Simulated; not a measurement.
## A sublattice moved along a line in TiOs

Theory: DFT PBEsol, scalar-relativistic, plane waves, PAW. Settings: plane waves to 420 eV, k-mesh 16×16×16 (Γ-centred), Gaussian smearing 0.15 eV. Spin–orbit coupling is left out, which can shift energies with elements as heavy as these. No spin polarisation. Energies are free energies at this smearing, counted from the undisturbed cell; pressure is positive in compression.

The undisturbed cell (as given, not relaxed at this level; it stands at -4.6 GPa, and it needn't be the usual structure):

```yaml
crystal:
  lattice:
    - [3.08000, 0.00000, 0.00000]
    - [0.00000, 3.08000, 0.00000]
    - [0.00000, 0.00000, 3.08000]
  atoms:
    - { symbol: Ti, position: [0.50000, 0.50000, 0.50000] }
    - { symbol: Os, position: [0.00000, 0.00000, 0.00000] }
```

Every Ti atom is moved by x along the Cartesian unit vector (-0.577, -0.577, -0.577); the cell and all other atoms stay fixed. The cell is metallic on the mesh throughout.

| x (Å) | ΔE (meV/cell) | force along x on the moved atoms (eV/Å) | pressure (GPa) |
| --- | --- | --- | --- |
| -0.1000 | 35.5 | 0.72 | -3.7 |
| -0.0500 | 8.8 | 0.35 | -4.4 |
| 0.0000 | 0.0 | 0.00 | -4.6 |
| 0.0125 | 0.5 | -0.09 | -4.6 |
| 0.0250 | 2.2 | -0.18 | -4.5 |
| 0.0375 | 5.0 | -0.26 | -4.4 |
| 0.0625 | 13.8 | -0.44 | -4.2 |
| 0.0750 | 19.9 | -0.53 | -4.1 |
| 0.0875 | 27.1 | -0.62 | -3.9 |

By symmetry 0.1000 repeats -0.1000, -0.0750 repeats 0.0750, 0.0500 repeats -0.0500, -0.0250 repeats 0.0250 in energy, with the opposite slope along the path.

Timing: 9 of the runs behind this (PBEsol single point; inputs of 2 atoms) needed 6.1 to 20 s of wall time each (median 15 s), on one thread of Arm Neoverse V1 or Arm Neoverse V2. Launch command: `dft run input.yaml --threads 1 --pin off --max-ram 2560MiB --backend cpu --events-out ev --progress --plain --runs-dir out`. The hosts were shared with other jobs. The program was a development build.
